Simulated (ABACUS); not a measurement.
# PtS (P4_2/mmc) in ABACUS: reference runs

How does PtS come out in PBEsol? The cell is run as given and disturbed.

Program: ABACUS 3.10.1. These are calculated values, not measurements. Logs are shortened: lines on timing, memory, paths and dates and some standing lists are left out, and cuts for length are marked.

**1. Starting point**

The structure is tetragonal, space group P4_2/mmc (No. 131). Conventional cell: a = 3.494 Å, b = 3.494 Å, c = 6.116 Å, α = 90.00°, β = 90.00°, γ = 90.00°. Around Pt (site symmetry mmm) lie 4 S at 2.32 Å. Around S (site symmetry -4m2) lie 4 Pt at 2.32 Å.

The cell comes from a database or a generator and needn't be the stable form of this composition.

**2. Single point, PBEsol**

INPUT reads:

```
INPUT_PARAMETERS
suffix              PtS
calculation         scf
basis_type          pw
pseudo_dir          ./
symmetry            1
dft_functional      pbesol
ecutwfc             84
pseudo_rcut         7
nspin               1
nbands              29
ks_solver           dav
smearing_method     fd
smearing_sigma      0.00367493
scf_thr             1e-08
scf_nmax            100
mixing_type         broyden
mixing_beta         0.7
cal_force           1
cal_stress          1
out_chg             1
out_pot             2
out_elf             1
```

STRU reads:

```
ATOMIC_SPECIES
Pt 195.0840 Pt.upf
S 32.0600 S.upf

LATTICE_CONSTANT
1.8897261246

LATTICE_VECTORS
3.4944617300 0.0000000000 0.0000000000
0.0000000000 3.4944617300 0.0000000000
0.0000000000 0.0000000000 6.1162938900

ATOMIC_POSITIONS
Direct

Pt
0.0
2
0.0000000000 0.5000000000 0.0000000000 1 1 1
0.5000000000 0.0000000000 0.5000000000 1 1 1

S
0.0
2
0.0000000000 0.0000000000 0.2500000000 1 1 1
0.0000000000 0.0000000000 0.7500000000 1 1 1
```

KPT reads:

```
K_POINTS
0
Gamma
8 8 5 0 0 0
```

Potentials or basis: PseudoDojo NC SR 0.4.1 PBEsol standard, plane waves.

Command:

```bash
$ OMP_NUM_THREADS=1 mpirun -np 4 abacus > log
```

running log:

```text
ABACUS v3.10.1

               Atomic-orbital Based Ab-initio Computation at UStc

 ------------------------------------------------------------------------------------

 READING GENERAL INFORMATION
                           global_out_dir = OUT.PtS/
                           global_in_card = INPUT
                               pseudo_dir = ./
                              orbital_dir =
                                    DSIZE = 4
                                    GSIZE = 1

 READING UNITCELL INFORMATION
                                    ntype = 2
                  lattice constant (Bohr) = 1.88973
              lattice constant (Angstrom) = 1

 READING ATOM TYPE 1
                               atom label = Pt
                      L=0, number of zeta = 1
                      L=1, number of zeta = 1
                      L=2, number of zeta = 1
             number of atom for this type = 2

 READING ATOM TYPE 2
                               atom label = S
                      L=0, number of zeta = 1
                      L=1, number of zeta = 1
                      L=2, number of zeta = 1
             number of atom for this type = 2

                        TOTAL ATOM NUMBER = 4
DIRECT COORDINATES
    atom                   x                   y                   z     mag                  vx                  vy                  vz
taud_Pt1            0.0000000000        0.5000000000        0.0000000000  0.0000        0.0000000000        0.0000000000        0.0000000000
taud_Pt2            0.5000000000        0.0000000000        0.5000000000  0.0000        0.0000000000        0.0000000000        0.0000000000
taud_S1            0.0000000000        0.0000000000        0.2500000000  0.0000        0.0000000000        0.0000000000        0.0000000000
taud_S2            0.0000000000        0.0000000000        0.7500000000  0.0000        0.0000000000        0.0000000000        0.0000000000

                          Volume (Bohr^3) = 504.017
                             Volume (A^3) = 74.6876

 Lattice vectors: (Cartesian coordinate: in unit of a_0)
             +3.49446                  +0                  +0
                   +0            +3.49446                  +0
                   +0                  +0            +6.11629
 Reciprocal vectors: (Cartesian coordinate: in unit of 2 pi/a_0)
            +0.286167                  -0                  +0
                   -0           +0.286167                  -0
                   +0                  -0           +0.163498
 The esolver type has been set to : ksdft_pw

                PAO radial cut off (Bohr) = 7

 Read in pseudopotential file is Pt.upf
                     pseudopotential type = NC
          exchange-correlation functional = PBESOL
                 nonlocal core correction = 1
                        valence electrons = 18
                                     lmax = 3
                           number of zeta = 4
                     number of projectors = 8
                           L of projector = 0
                           L of projector = 0
                           L of projector = 1
                           L of projector = 1
                           L of projector = 2
                           L of projector = 2
                           L of projector = 3
                           L of projector = 3
                PAO radial cut off (Bohr) = 7

 Read in pseudopotential file is S.upf
                     pseudopotential type = NC
          exchange-correlation functional = PBESOL
                 nonlocal core correction = 1
                        valence electrons = 6
                                     lmax = 2
                           number of zeta = 2
                     number of projectors = 6
                           L of projector = 0
                           L of projector = 0
                           L of projector = 1
                           L of projector = 1
                           L of projector = 2
                           L of projector = 2
     initial pseudo atomic orbital number = 28

 SETUP THE ELECTRONS NUMBER
            electron number of element Pt = 18
      total electron number of element Pt = 36
             electron number of element S = 6
       total electron number of element S = 12
            AUTOSET number of electrons:  = 48
                           occupied bands = 24
                                   NBANDS = 29
                                   NLOCAL = 36

%%%%%%%%%%%%%%%%%%%%%%%%%%%%%%%%%%%%%%%%%%%%%%%%%%%%%%%%%%%%%%%%%%%%%%%%%%%%%%%%%%%%%%%%%%%%%%%%%%%%%%%%%%
 Warning: the number of valence electrons in pseudopotential > 10 for Pt: [Xe] 4f14 5d9 6s1
 Pseudopotentials with additional electrons can yield (more) accurate outcomes, but may be less efficient.
 If you're confident that your chosen pseudopotential is appropriate, you can safely ignore this warning.
%%%%%%%%%%%%%%%%%%%%%%%%%%%%%%%%%%%%%%%%%%%%%%%%%%%%%%%%%%%%%%%%%%%%%%%%%%%%%%%%%%%%%%%%%%%%%%%%%%%%%%%%%%

 SETUP THE PLANE WAVE BASIS
 energy cutoff for charge/potential (unit:Ry) = 336
            fft grid for charge/potential = [ 40, 40, 72 ]
                        fft grid division = [ 1, 1, 1 ]
        big fft grid for charge/potential = [ 40, 40, 72 ]
                                     nbxx = 28800
                                     nrxx = 28800

 SETUP PLANE WAVES FOR CHARGE/POTENTIAL
                    number of plane waves = 52355
                         number of sticks = 1177

 PARALLEL PW FOR CHARGE/POTENTIAL
     PROC   COLUMNS(POT)             PW
        1            294          13090
        2            294          13088
        3            294          13088
        4            295          13089
 --------------- sum -------------------
[... 31 lines left out ...]
                                    IBRAV = 5
                                  BRAVAIS = SIMPLE TETROGONAL CELL
                       LATTICE CONSTANT A = 3.49446
                                C/A RATIO = 1.75028
Original cell was already a primitive cell.
                        ROTATION MATRICES = 16
              PURE POINT GROUP OPERATIONS = 8
                   SPACE GROUP OPERATIONS = 16
                                       C2 = 3
                                       C3 = 0
                                       C4 = 0
                                       C6 = 0
                                       S1 = 3
                                       S3 = 0
                                       S4 = 0
                                       S6 = 0
                              POINT GROUP = D_2h
               POINT GROUP IN SPACE GROUP = D_4h

 SETUP K-POINTS
                                    nspin = 1
                   Input type of k points = Monkhorst-Pack(Gamma)
                                   nkstot = 320
                       right hand lattice = 1
(for reciprocal lattice: )
                             BRAVAIS TYPE = 5
                     BRAVAIS LATTICE NAME = 05. Tetrogonal P (simple)
                                    ibrav = 5
                       right hand lattice = 1
(for k-lattice: )
                             BRAVAIS TYPE = 5
                     BRAVAIS LATTICE NAME = 05. Tetrogonal P (simple)
                                    ibrav = 5
                       right hand lattice = 1
                        ROTATION MATRICES = 16
                               nkstot_ibz = 45
K-POINTS REDUCTION ACCORDING TO SYMMETRY
     IBZ    DIRECT_X    DIRECT_Y    DIRECT_Z  WEIGHT  ibz2bz
       1  0.00000000  0.00000000  0.00000000  0.0031       0
       2  0.12500000  0.00000000  0.00000000  0.0125       1
       3  0.25000000  0.00000000  0.00000000  0.0125       2
       4  0.37500000  0.00000000  0.00000000  0.0125       3
       5  0.50000000  0.00000000  0.00000000  0.0063       4
       6  0.12500000  0.12500000  0.00000000  0.0125       9
[... 22 lines left out ...]
      29  0.50000000  0.37500000  0.20000000  0.0250      92
      30  0.50000000  0.50000000  0.20000000  0.0063     100
[... 15 further k points ...]

                               nkstot now = 45
[... K-POINTS DIRECT COORDINATES: 45 rows ...]

           k-point number in this process = 45
       minimum distributed K point number = 45
[... stars of the k points ...]

[... K-POINTS CARTESIAN COORDINATES: 45 rows ...]

[... K-POINTS DIRECT COORDINATES: 45 rows ...]

 SETUP PLANE WAVES FOR WAVE FUNCTIONS
     energy cutoff for wavefunc (unit:Ry) = 84
              fft grid for wave functions = [ 40, 40, 72 ]
                    number of plane waves = 8225
                         number of sticks = 341

 PARALLEL PW FOR WAVE FUNCTIONS
     PROC   COLUMNS(POT)             PW
        1             85           2055
        2             85           2055
        3             85           2055
        4             86           2060
 --------------- sum -------------------
        4            341           8225

 SETUP NONLOCAL PSEUDOPOTENTIALS IN PLANE WAVE BASIS
 Pt non-local projectors:
 projector 1 L=0
 projector 2 L=0
 projector 3 L=1
 projector 4 L=1
 projector 5 L=2
 projector 6 L=2
 projector 7 L=3
 projector 8 L=3
 S non-local projectors:
 projector 1 L=0
 projector 2 L=0
 projector 3 L=1
 projector 4 L=1
 projector 5 L=2
 projector 6 L=2
      TOTAL NUMBER OF NONLOCAL PROJECTORS = 100

 Init Non-Local PseudoPotential table :
 Init Non-Local-Pseudopotential done.

                                     npwx = 1651

 Make real space PAO into reciprocal space.
       max mesh points in Pseudopotential = 701
     dq(describe PAO in reciprocal space) = 0.01
                                    max q = 1104

 number of pseudo atomic orbitals for Pt is 4
WARNING: norm of atomic wavefunction # 3 of atomic type Pt is 0.999889, renormalized
WARNING: norm of atomic wavefunction # 4 of atomic type Pt is 0.997658, renormalized

 number of pseudo atomic orbitals for S is 2
WARNING: norm of atomic wavefunction # 1 of atomic type S is 0.999996, renormalized
WARNING: norm of atomic wavefunction # 2 of atomic type S is 0.999702, renormalized

 -------------------------------------------
 SELF-CONSISTENT
 -------------------------------------------
                                 init_chg = atomic

 PW ALGORITHM --------------- ION=   1  ELEC=   1--------------------------------
 Notice: Threshold on eigenvalues was too large.
 hsover_error=0.48 > DRHO=0.32733
 Origin diag ethr = 0.01
 New diag ethr = 0.000681937

 Density error is 0.31589170185
                          Error Threshold = 0.000681936585433
----------------------------------------------------------
     Energy           Rydberg                 eV
----------------------------------------------------------
 E_KohnSham     -566.2969925509      -7704.8658589555
 E_Harris       -575.4811921470      -7829.8233050321
 E_Fermi        0.9654554208         13.1356948881
----------------------------------------------------------
[... 63 lines left out ...]
 Density error is 2.1507295527e-09
                          Error Threshold = 1.8845637857e-10
----------------------------------------------------------
     Energy           Rydberg                 eV
----------------------------------------------------------
 E_KohnSham     -566.4268109930      -7706.6321294742
 E_KS(sigma->0) -566.4268040733      -7706.6320353267
 E_Harris       -566.4266669348      -7706.6301694610
 E_band         -43.4386864769       -591.0136497215
 E_one_elec     -226.5716873988      -3082.6659540990
 E_Hartree      131.7304964473       1792.2853520514
 E_xc           -107.2118946509      -1458.6926606286
 E_Ewald        -364.3737115511      -4957.5586785030
 E_entropy(-TS) -0.0000138394        -0.0001882949
 E_descf        0.0000000000         0.0000000000
 E_exx          0.0000000000         0.0000000000
 E_Fermi        0.9144441717         12.4416512375
----------------------------------------------------------

 charge density convergence is achieved
 final etot is -7706.6321295 eV
 EFERMI = 12.441651237 eV
The vacuum level is 11.451686708 eV

 STATE ENERGY(eV) AND OCCUPATIONS    NSPIN == 1
 1/45 kpoint (Cartesian) = 0.0000 0.0000 0.0000 (1651 pws)
       1       -86.1140     0.00625000
       2       -86.1139     0.00625000
       3       -40.5429     0.00625000
       4       -40.5429     0.00625000
       5       -40.4578     0.00625000
       6       -40.4482     0.00625000
[... 176 lines left out ...]
      28        17.7806    1.05687e-48
      29        18.4895    7.36429e-55

[... levels at 39 further k points ...]

------------------------------------------------------------------------------------------
 TOTAL-FORCE (eV/Angstrom)
------------------------------------------------------------------------------------------
                       Pt1         0.0000000000         0.0000000000         0.0000000000
                       Pt2         0.0000000000         0.0000000000         0.0000000000
                        S1         0.0000000000         0.0000000000         0.0000000000
                        S2         0.0000000000         0.0000000000         0.0000000000
------------------------------------------------------------------------------------------

----------------------------------------------------------------
 TOTAL-STRESS (KBAR)
----------------------------------------------------------------
       -26.6611457467        -0.0000000000         0.0000000000
        -0.0000000000       -26.6611457467         0.0000000000
         0.0000000000         0.0000000000       -41.4913802249
----------------------------------------------------------------
 TOTAL-PRESSURE: -31.604557 KBAR

 --------------------------------------------
 !FINAL_ETOT_IS -7706.6321294741537713 eV
 --------------------------------------------
```

It took 46 s on 4 MPI ranks of Intel Xeon Platinum 8488C (Sapphire Rapids), shared host; peak memory 0.44 GiB.

Results:

* Free energy: -7706.6321 eV
* Pressure: -3.2 GPa
* Band gap on the k mesh: 0.42 eV, direct

Levels at points of the mesh, in eV from the valence-band top:
```tsv
k point	band 22	band 23	band 24	band 25	band 26	band 27
(0.00, 0.00, 0.00)	-1.88	-1.80	-1.43	3.44	3.44	3.56
(0.50, 0.00, 0.00)	-0.92	-0.43	-0.32	1.30	2.64	2.78
(0.50, 0.50, 0.00)	-1.86	0.00	0.00	0.42	1.25	4.24
```

Caveat: spin-orbit coupling is left out, which moves the levels of the heavy elements; an odd mesh through Γ misses points on the zone boundary, where band edges often lie. As with any semilocal functional, this PBEsol gap is likely too small.

[end of part 1 of 2]
